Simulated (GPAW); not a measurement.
# Cu (Fm-3m) in GPAW: further runs

Aim: see how the results for Cu move with the level of theory and the settings. Levels: PBE+D3(BJ), PBE+D4, PBEsol+D3(BJ), PBEsol+D4, RPBE+D3(BJ). Tasks: relaxation of cell and atoms.

Everything below comes from runs of GPAW 26.7.0. Logs are shortened: lines on timing, memory, paths and dates and some standing lists are left out, and cuts for length are marked. The log counts tension as positive stress, the text compression.

## Step 1: The crystal as given

The structure is cubic, space group Fm-3m (No. 225). The conventional cell has a = 3.615 Å, b = 3.615 Å, c = 3.615 Å, α = 90.00°, β = 90.00°, γ = 90.00°. Around Cu (site symmetry m-3m) lie 12 Cu at 2.56 Å.

## Step 2: Relaxation of cell and atoms, PBE+D3(BJ)

Input file run.py:

```python
from ase.calculators.mixing import SumCalculator
from ase.filters import FrechetCellFilter
from ase.io import read, write
from ase.optimize import FIRE
from dftd3.ase import DFTD3
from gpaw import GPAW, PW

atoms = read('POSCAR')

calc = GPAW(mode=PW(600),
            xc='PBE',
            kpts={'size': (13, 13, 13), 'gamma': True},
            occupations={'name': 'fermi-dirac', 'width': 0.05},
            nbands=14,
            convergence={'density': 1e-05, 'forces': 0.0001},
            maxiter=150,
            txt='gpaw.txt')
atoms.calc = SumCalculator([calc, DFTD3(method='pbe', damping='d3bj')])
opt = FIRE(FrechetCellFilter(atoms), trajectory='relax.traj', logfile='-')
done = opt.run(fmax=0.05, steps=60)
calc.write('gs.gpw')
write('result.traj', atoms)
print('Converged:', done)
print('Cell:', atoms.cell.cellpar().round(4))
print('Volume:', round(atoms.get_volume(), 4))
print(atoms.get_scaled_positions().round(5))
```

Input file POSCAR:

```
Cu
1.0
    0.0000000000      1.8075000000      1.8075000000
    1.8075000000      0.0000000000      1.8075000000
    1.8075000000      1.8075000000      0.0000000000
Cu
1
Direct
    0.0000000000      0.0000000000      0.0000000000
```

Potentials or basis: GPAW PAW data sets (gpaw-data 1.2.1), pw.

The run is started by

```
OMP_NUM_THREADS=1 python run.py
```

gpaw.txt:

```text
__  _  _
 | _ |_)|_||  |
 |__||  | ||/\| - 26.7.0

Input parameters:
  mode=PW(ecut=600.0),
  convergence={'density': 1e-05, 'forces': 0.0001},
  kpts=MonkhorstPack(size=(13, 13, 13), gamma=True),
  maxiter=150,
  nbands=14,
  occupations=Occupations(name='fermi-dirac', width=0.05),
  xc=XC(name='PBE')

Diagonalizing LCAO Hamiltonian
Converting LCAO to pw mode

       Cu

Atoms  # Å, Bohr magnetons
|   | symbol |        x |        y |        z |    initial magnetic moments |
|---|--------|----------|----------|----------|-----------------------------|
| 0 |     Cu | 0.000000 | 0.000000 | 0.000000 | ( 0.0000,  0.0000,  0.0000) |

Unit cell  # Å
| periodic |        x |        y |        z |  lengths |    angles |
|----------|----------|----------|----------|----------|-----------|
|      yes | 0.000000 | 1.807500 | 1.807500 | 2.556191 | 60.000000 |
|      yes | 1.807500 | 0.000000 | 1.807500 | 2.556191 | 60.000000 |
|      yes | 1.807500 | 1.807500 | 0.000000 | 2.556191 | 60.000000 |

Number of symmetries: 48
Symmetry operations  # r_c * U_cc + t_c -> r_c
|    | kind |            matrix            |
|----|------|------------------------------|
|  0 |  σ   |  1, 0, 0,  1, 0,-1,  1,-1, 0 |
|  1 |  C2  |  1, 0, 0,  1,-1, 0,  1, 0,-1 |
|  2 |  E   |  1, 0, 0,  0, 1, 0,  0, 0, 1 |
|  3 |  σ   |  1, 0, 0,  0, 0, 1,  0, 1, 0 |
|  4 |  C4  |  1, 0,-1,  1, 0, 0,  1,-1, 0 |
|  5 |  S6  |  1, 0,-1,  1,-1, 0,  1, 0, 0 |
|  6 |  σ   |  1, 0,-1,  0, 1,-1,  0, 0,-1 |
|  7 |  C3  |  1, 0,-1,  0, 0,-1,  0, 1,-1 |
|  8 |  S6  |  1,-1, 0,  1, 0, 0,  1, 0,-1 |
|  9 |  C4  |  1,-1, 0,  1, 0,-1,  1, 0, 0 |
| 10 |  C3  |  1,-1, 0,  0,-1, 1,  0,-1, 0 |
| 11 |  σ   |  1,-1, 0,  0,-1, 0,  0,-1, 1 |
| 12 |  σ   |  0, 1, 0,  1, 0, 0,  0, 0, 1 |
| 13 |  C4  |  0, 1, 0,  0, 1,-1, -1, 1, 0 |
| 14 |  C3  |  0, 1, 0,  0, 0, 1,  1, 0, 0 |
| 15 |  S6  |  0, 1, 0, -1, 1, 0,  0, 1,-1 |
| 16 |  C2  |  0, 1,-1,  1, 0,-1,  0, 0,-1 |
| 17 |  σ   |  0, 1,-1,  0, 1, 0, -1, 1, 0 |
| 18 |  S4  |  0, 1,-1,  0, 0,-1,  1, 0,-1 |
| 19 |  C4  |  0, 1,-1, -1, 1, 0,  0, 1, 0 |
| 20 |  C3  |  0, 0, 1,  1, 0, 0,  0, 1, 0 |
| 21 |  σ   |  0, 0, 1,  0, 1, 0,  1, 0, 0 |
| 22 |  S6  |  0, 0, 1,  0,-1, 1, -1, 0, 1 |
| 23 |  C4  |  0, 0, 1, -1, 0, 1,  0,-1, 1 |
| 24 |  S4  |  0, 0,-1,  1, 0,-1,  0, 1,-1 |
| 25 |  C3  |  0, 0,-1,  0, 1,-1,  1, 0,-1 |
| 26 |  C2  |  0, 0,-1,  0,-1, 0, -1, 0, 0 |
| 27 |  S6  |  0, 0,-1, -1, 0, 0,  0,-1, 0 |
| 28 |  S4  |  0,-1, 1,  1,-1, 0,  0,-1, 0 |
| 29 |  C4  |  0,-1, 1,  0, 0, 1, -1, 0, 1 |
| 30 |  C2  |  0,-1, 1,  0,-1, 0,  1,-1, 0 |
| 31 |  σ   |  0,-1, 1, -1, 0, 1,  0, 0, 1 |
| 32 |  C3  |  0,-1, 0,  1,-1, 0,  0,-1, 1 |
| 33 |  S6  |  0,-1, 0,  0, 0,-1, -1, 0, 0 |
| 34 |  S4  |  0,-1, 0,  0,-1, 1,  1,-1, 0 |
| 35 |  C2  |  0,-1, 0, -1, 0, 0,  0, 0,-1 |
| 36 |  C2  | -1, 1, 0,  0, 1, 0,  0, 1,-1 |
| 37 |  S6  | -1, 1, 0,  0, 1,-1,  0, 1, 0 |
| 38 |  S4  | -1, 1, 0, -1, 0, 1, -1, 0, 0 |
| 39 |  C3  | -1, 1, 0, -1, 0, 0, -1, 0, 1 |
| 40 |  S6  | -1, 0, 1,  0, 0, 1,  0,-1, 1 |
| 41 |  C2  | -1, 0, 1,  0,-1, 1,  0, 0, 1 |
| 42 |  C3  | -1, 0, 1, -1, 1, 0, -1, 0, 0 |
| 43 |  S4  | -1, 0, 1, -1, 0, 0, -1, 1, 0 |
| 44 |  C2  | -1, 0, 0,  0, 0,-1,  0,-1, 0 |
| 45 |  i   | -1, 0, 0,  0,-1, 0,  0, 0,-1 |
| 46 |  σ   | -1, 0, 0, -1, 1, 0, -1, 0, 1 |
| 47 |  C2  | -1, 0, 0, -1, 0, 1, -1, 1, 0 |
[... 141 lines left out ...]
Fermi level: 8.228
Eigenvalues  # (at kpt = [0.000, 0.000, 0.000])
| band index |      eig [eV] | occ [0-2] |
|------------|---------------|-----------|
|          0 |        -1.326 |     2.000 |
|          1 |         5.026 |     2.000 |
|          2 |         5.026 |     2.000 |
|          3 |         5.026 |     2.000 |
|          4 |         5.845 |     2.000 |
|          5 |         5.845 |     2.000 |
|          6 |        31.045 |     0.000 |
|          7 |        33.456 |     0.000 |
|          8 |        33.456 |     0.000 |
|          9 |        33.456 |     0.000 |
|         10 |        35.693 |     0.000 |
|         11 |        35.693 |     0.000 |
|         12 |        35.693 |     0.000 |
|         13 |        39.534 |     0.000 |

No gap
No difference between direct/indirect transitions

Stress tensor  # eV/Ang^3
|         x |         y |         z |
|-----------|-----------|-----------|
| -0.019132 |  0.000000 |  0.000000 |
|  0.000000 | -0.019132 |  0.000000 |
|  0.000000 |  0.000000 | -0.019132 |

Forces  # eV/Ang
|        x |       y |       z |
|----------|---------|---------|
| -0.00000 | 0.00000 | 0.00000 |  # Cu   0

Interpolating wave functions to new cell

       Cu

Atoms  # Å, Bohr magnetons
|   | symbol |         x |        y |        z |    initial magnetic moments |
|---|--------|-----------|----------|----------|-----------------------------|
| 0 |     Cu | -0.000000 | 0.000000 | 0.000000 | ( 0.0000,  0.0000,  0.0000) |

Unit cell  # Å
| periodic |         x |         y |        z |  lengths |    angles |
|----------|-----------|-----------|----------|----------|-----------|
|      yes | -0.000000 |  1.800655 | 1.800655 | 2.546511 | 60.000000 |
|      yes |  1.800655 | -0.000000 | 1.800655 | 2.546511 | 60.000000 |
|      yes |  1.800655 |  1.800655 | 0.000000 | 2.546511 | 60.000000 |

Number of symmetries: 48
Symmetry operations  # r_c * U_cc + t_c -> r_c
|    | kind |            matrix            |
|----|------|------------------------------|
|  0 |  σ   |  1, 0, 0,  1, 0,-1,  1,-1, 0 |
|  1 |  C2  |  1, 0, 0,  1,-1, 0,  1, 0,-1 |
|  2 |  E   |  1, 0, 0,  0, 1, 0,  0, 0, 1 |
|  3 |  σ   |  1, 0, 0,  0, 0, 1,  0, 1, 0 |
|  4 |  C4  |  1, 0,-1,  1, 0, 0,  1,-1, 0 |
|  5 |  S6  |  1, 0,-1,  1,-1, 0,  1, 0, 0 |
|  6 |  σ   |  1, 0,-1,  0, 1,-1,  0, 0,-1 |
|  7 |  C3  |  1, 0,-1,  0, 0,-1,  0, 1,-1 |
|  8 |  S6  |  1,-1, 0,  1, 0, 0,  1, 0,-1 |
|  9 |  C4  |  1,-1, 0,  1, 0,-1,  1, 0, 0 |
| 10 |  C3  |  1,-1, 0,  0,-1, 1,  0,-1, 0 |
| 11 |  σ   |  1,-1, 0,  0,-1, 0,  0,-1, 1 |
| 12 |  σ   |  0, 1, 0,  1, 0, 0,  0, 0, 1 |
| 13 |  C4  |  0, 1, 0,  0, 1,-1, -1, 1, 0 |
| 14 |  C3  |  0, 1, 0,  0, 0, 1,  1, 0, 0 |
| 15 |  S6  |  0, 1, 0, -1, 1, 0,  0, 1,-1 |
| 16 |  C2  |  0, 1,-1,  1, 0,-1,  0, 0,-1 |
| 17 |  σ   |  0, 1,-1,  0, 1, 0, -1, 1, 0 |
| 18 |  S4  |  0, 1,-1,  0, 0,-1,  1, 0,-1 |
| 19 |  C4  |  0, 1,-1, -1, 1, 0,  0, 1, 0 |
| 20 |  C3  |  0, 0, 1,  1, 0, 0,  0, 1, 0 |
| 21 |  σ   |  0, 0, 1,  0, 1, 0,  1, 0, 0 |
| 22 |  S6  |  0, 0, 1,  0,-1, 1, -1, 0, 1 |
| 23 |  C4  |  0, 0, 1, -1, 0, 1,  0,-1, 1 |
| 24 |  S4  |  0, 0,-1,  1, 0,-1,  0, 1,-1 |
| 25 |  C3  |  0, 0,-1,  0, 1,-1,  1, 0,-1 |
| 26 |  C2  |  0, 0,-1,  0,-1, 0, -1, 0, 0 |
| 27 |  S6  |  0, 0,-1, -1, 0, 0,  0,-1, 0 |
| 28 |  S4  |  0,-1, 1,  1,-1, 0,  0,-1, 0 |
| 29 |  C4  |  0,-1, 1,  0, 0, 1, -1, 0, 1 |
| 30 |  C2  |  0,-1, 1,  0,-1, 0,  1,-1, 0 |
| 31 |  σ   |  0,-1, 1, -1, 0, 1,  0, 0, 1 |
| 32 |  C3  |  0,-1, 0,  1,-1, 0,  0,-1, 1 |
| 33 |  S6  |  0,-1, 0,  0, 0,-1, -1, 0, 0 |
| 34 |  S4  |  0,-1, 0,  0,-1, 1,  1,-1, 0 |
| 35 |  C2  |  0,-1, 0, -1, 0, 0,  0, 0,-1 |
| 36 |  C2  | -1, 1, 0,  0, 1, 0,  0, 1,-1 |
| 37 |  S6  | -1, 1, 0,  0, 1,-1,  0, 1, 0 |
| 38 |  S4  | -1, 1, 0, -1, 0, 1, -1, 0, 0 |
| 39 |  C3  | -1, 1, 0, -1, 0, 0, -1, 0, 1 |
| 40 |  S6  | -1, 0, 1,  0, 0, 1,  0,-1, 1 |
| 41 |  C2  | -1, 0, 1,  0,-1, 1,  0, 0, 1 |
| 42 |  C3  | -1, 0, 1, -1, 1, 0, -1, 0, 0 |
| 43 |  S4  | -1, 0, 1, -1, 0, 0, -1, 1, 0 |
| 44 |  C2  | -1, 0, 0,  0, 0,-1,  0,-1, 0 |
| 45 |  i   | -1, 0, 0,  0,-1, 0,  0, 0,-1 |
| 46 |  σ   | -1, 0, 0, -1, 1, 0, -1, 0, 1 |
| 47 |  C2  | -1, 0, 0, -1, 0, 1, -1, 1, 0 |
[... 140 lines left out ...]
Fermi level: 8.378
Eigenvalues  # (at kpt = [0.000, 0.000, 0.000])
| band index |      eig [eV] | occ [0-2] |
|------------|---------------|-----------|
|          0 |        -1.267 |     2.000 |
|          1 |         5.138 |     2.000 |
|          2 |         5.138 |     2.000 |
|          3 |         5.138 |     2.000 |
|          4 |         5.972 |     2.000 |
|          5 |         5.972 |     2.000 |
|          6 |        31.295 |     0.000 |
|          7 |        33.791 |     0.000 |
|          8 |        33.791 |     0.000 |
|          9 |        33.791 |     0.000 |
|         10 |        36.027 |     0.000 |
|         11 |        36.027 |     0.000 |
|         12 |        36.027 |     0.000 |
|         13 |        39.873 |     0.000 |

No gap
No difference between direct/indirect transitions

Stress tensor  # eV/Ang^3
|         x |         y |         z |
|-----------|-----------|-----------|
| -0.030386 | -0.000000 | -0.000000 |
| -0.000000 | -0.030386 | -0.000000 |
| -0.000000 | -0.000000 | -0.030386 |

Forces  # eV/Ang
|       x |       y |        z |
|---------|---------|----------|
| 0.00000 | 0.00000 | -0.00000 |  # Cu   0

Interpolating wave functions to new cell

       Cu

Atoms  # Å, Bohr magnetons
|   | symbol |         x |        y |        z |    initial magnetic moments |
|---|--------|-----------|----------|----------|-----------------------------|
| 0 |     Cu | -0.000000 | 0.000000 | 0.000000 | ( 0.0000,  0.0000,  0.0000) |

Unit cell  # Å
| periodic |         x |         y |        z |  lengths |    angles |
|----------|-----------|-----------|----------|----------|-----------|
|      yes | -0.000000 |  1.789223 | 1.789223 | 2.530343 | 60.000000 |
|      yes |  1.789223 | -0.000000 | 1.789223 | 2.530343 | 60.000000 |
|      yes |  1.789223 |  1.789223 | 0.000000 | 2.530343 | 60.000000 |

Number of symmetries: 48
Symmetry operations  # r_c * U_cc + t_c -> r_c
|    | kind |            matrix            |
|----|------|------------------------------|
|  0 |  σ   |  1, 0, 0,  1, 0,-1,  1,-1, 0 |
|  1 |  C2  |  1, 0, 0,  1,-1, 0,  1, 0,-1 |
|  2 |  E   |  1, 0, 0,  0, 1, 0,  0, 0, 1 |
|  3 |  σ   |  1, 0, 0,  0, 0, 1,  0, 1, 0 |
|  4 |  C4  |  1, 0,-1,  1, 0, 0,  1,-1, 0 |
|  5 |  S6  |  1, 0,-1,  1,-1, 0,  1, 0, 0 |
|  6 |  σ   |  1, 0,-1,  0, 1,-1,  0, 0,-1 |
|  7 |  C3  |  1, 0,-1,  0, 0,-1,  0, 1,-1 |
|  8 |  S6  |  1,-1, 0,  1, 0, 0,  1, 0,-1 |
|  9 |  C4  |  1,-1, 0,  1, 0,-1,  1, 0, 0 |
| 10 |  C3  |  1,-1, 0,  0,-1, 1,  0,-1, 0 |
| 11 |  σ   |  1,-1, 0,  0,-1, 0,  0,-1, 1 |
| 12 |  σ   |  0, 1, 0,  1, 0, 0,  0, 0, 1 |
| 13 |  C4  |  0, 1, 0,  0, 1,-1, -1, 1, 0 |
| 14 |  C3  |  0, 1, 0,  0, 0, 1,  1, 0, 0 |
| 15 |  S6  |  0, 1, 0, -1, 1, 0,  0, 1,-1 |
| 16 |  C2  |  0, 1,-1,  1, 0,-1,  0, 0,-1 |
| 17 |  σ   |  0, 1,-1,  0, 1, 0, -1, 1, 0 |
| 18 |  S4  |  0, 1,-1,  0, 0,-1,  1, 0,-1 |
| 19 |  C4  |  0, 1,-1, -1, 1, 0,  0, 1, 0 |
| 20 |  C3  |  0, 0, 1,  1, 0, 0,  0, 1, 0 |
| 21 |  σ   |  0, 0, 1,  0, 1, 0,  1, 0, 0 |
| 22 |  S6  |  0, 0, 1,  0,-1, 1, -1, 0, 1 |
| 23 |  C4  |  0, 0, 1, -1, 0, 1,  0,-1, 1 |
| 24 |  S4  |  0, 0,-1,  1, 0,-1,  0, 1,-1 |
| 25 |  C3  |  0, 0,-1,  0, 1,-1,  1, 0,-1 |
| 26 |  C2  |  0, 0,-1,  0,-1, 0, -1, 0, 0 |
| 27 |  S6  |  0, 0,-1, -1, 0, 0,  0,-1, 0 |
| 28 |  S4  |  0,-1, 1,  1,-1, 0,  0,-1, 0 |
| 29 |  C4  |  0,-1, 1,  0, 0, 1, -1, 0, 1 |
| 30 |  C2  |  0,-1, 1,  0,-1, 0,  1,-1, 0 |
| 31 |  σ   |  0,-1, 1, -1, 0, 1,  0, 0, 1 |
| 32 |  C3  |  0,-1, 0,  1,-1, 0,  0,-1, 1 |
| 33 |  S6  |  0,-1, 0,  0, 0,-1, -1, 0, 0 |
| 34 |  S4  |  0,-1, 0,  0,-1, 1,  1,-1, 0 |
| 35 |  C2  |  0,-1, 0, -1, 0, 0,  0, 0,-1 |
| 36 |  C2  | -1, 1, 0,  0, 1, 0,  0, 1,-1 |
| 37 |  S6  | -1, 1, 0,  0, 1,-1,  0, 1, 0 |
| 38 |  S4  | -1, 1, 0, -1, 0, 1, -1, 0, 0 |
| 39 |  C3  | -1, 1, 0, -1, 0, 0, -1, 0, 1 |
| 40 |  S6  | -1, 0, 1,  0, 0, 1,  0,-1, 1 |
| 41 |  C2  | -1, 0, 1,  0,-1, 1,  0, 0, 1 |
| 42 |  C3  | -1, 0, 1, -1, 1, 0, -1, 0, 0 |
| 43 |  S4  | -1, 0, 1, -1, 0, 0, -1, 1, 0 |
| 44 |  C2  | -1, 0, 0,  0, 0,-1,  0,-1, 0 |
| 45 |  i   | -1, 0, 0,  0,-1, 0,  0, 0,-1 |
| 46 |  σ   | -1, 0, 0, -1, 1, 0, -1, 0, 1 |
| 47 |  C2  | -1, 0, 0, -1, 0, 1, -1, 1, 0 |
[... 140 lines left out ...]
Fermi level: 8.634
Eigenvalues  # (at kpt = [0.000, 0.000, 0.000])
| band index |      eig [eV] | occ [0-2] |
|------------|---------------|-----------|
|          0 |        -1.164 |     2.000 |
|          1 |         5.330 |     2.000 |
|          2 |         5.330 |     2.000 |
|          3 |         5.330 |     2.000 |
|          4 |         6.189 |     2.000 |
|          5 |         6.189 |     2.000 |
|          6 |        31.718 |     0.000 |
|          7 |        34.360 |     0.000 |
|          8 |        34.360 |     0.000 |
|          9 |        34.360 |     0.000 |
|         10 |        36.597 |     0.000 |
|         11 |        36.597 |     0.000 |
|         12 |        36.597 |     0.000 |
|         13 |        40.448 |     0.000 |

No gap
No difference between direct/indirect transitions

Stress tensor  # eV/Ang^3
|         x |         y |         z |
|-----------|-----------|-----------|
| -0.050740 |  0.000000 | -0.000000 |
|  0.000000 | -0.050740 |  0.000000 |
| -0.000000 |  0.000000 | -0.050740 |

Forces  # eV/Ang
|       x |       y |       z |
|---------|---------|---------|
| 0.00000 | 0.00000 | 0.00000 |  # Cu   0

# Writing to gs.gpw (mode='')
```

Run time: 29 s. Hardware: 1 thread of Arm Neoverse V1, shared host; peak memory 0.16 GiB.

What came out:

| Quantity | Value |
| --- | --- |
| Free energy | -4.2627 eV |
| Relaxed volume | 11.46 Å³/atom |
| Relaxed cell | a = 2.530 Å, b = 2.530 Å, c = 2.530 Å, α = 60.00°, β = 60.00°, γ = 60.00° |
| Space group after relaxing (to 0.05 Å) | Fm-3m (No. 225) |
| Energy gained by relaxing | 6.1 meV/atom |
| Ionic steps | 3 |
| Pressure after relaxing | -0.6 GPa |
| Band gap on the k mesh | none (metal or under the smearing width) |
| Dispersion energy per atom | -0.601 eV |

The path:
```tsv
step	energy change (eV)	largest force (eV/Å)	pressure (GPa)	volume (Å³)
1	0.0000	0.0000	-5.15	11.81
2	-0.0035	0.0000	-3.53	11.68
3	-0.0061	0.0000	-0.60	11.46
```

Final structure:
```yaml
crystal:
  lattice:
    - [0.00000, 1.78922, 1.78922]
    - [1.78922, 0.00000, 1.78922]
    - [1.78922, 1.78922, 0.00000]
  atoms:
    - { symbol: Cu, position: [0.00000, 0.00000, 0.00000] }
```

Caveat: with these Cu and Au data sets, volumes or pressures lay over 1.5 % or 2 GPa off other programs in two to four cells of ten; the real-space grid changes only in steps as the cell moves; pairwise dispersion overbinds metals, which lowers pressure and volume.

(Continued in part 2 of 3.)
